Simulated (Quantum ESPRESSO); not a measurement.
# ZrB: equation of state with PBE

The system is ZrB.

```
Zr B
1.0
     0.00000    2.32500    2.32500
     2.32500    0.00000    2.32500
     2.32500    2.32500    0.00000
Zr B
1 1
Direct
  0.00000 0.00000 0.00000
  0.50000 0.50000 0.50000
```

| Quantity | Value |
| --- | --- |
| Program | Quantum ESPRESSO 7.5 |
| Task | equation of state |
| Functional | PBE |
| Potentials or basis | SSSP 1.3 efficiency PBE |
| Cutoff | 748 eV |
| Density cutoff | 5987 eV |
| k mesh | 10 × 10 × 10 |
| Occupations | fermi-dirac, width 0.05 eV |
| Spin | no spin polarisation |
| Mixing beta | 0.5 |
| Most SCF iterations | 120 |
| SCF threshold | 4e-10 Ry |

```json
{
 "Equilibrium volume": "outside the volumes run"
}
```

Energy against volume, from the lowest point:
```tsv
volume (Å³/atom)	energy (meV/atom)
11.814	330.83
12.065	252.11
12.317	183.89
12.568	125.35
12.819	75.65
13.071	34.10
13.322	0.00
```

All runs of the series together: 100 s on 1 thread of AMD EPYC 7R43 64-Core Processor (Zen 3), with other jobs on the host.
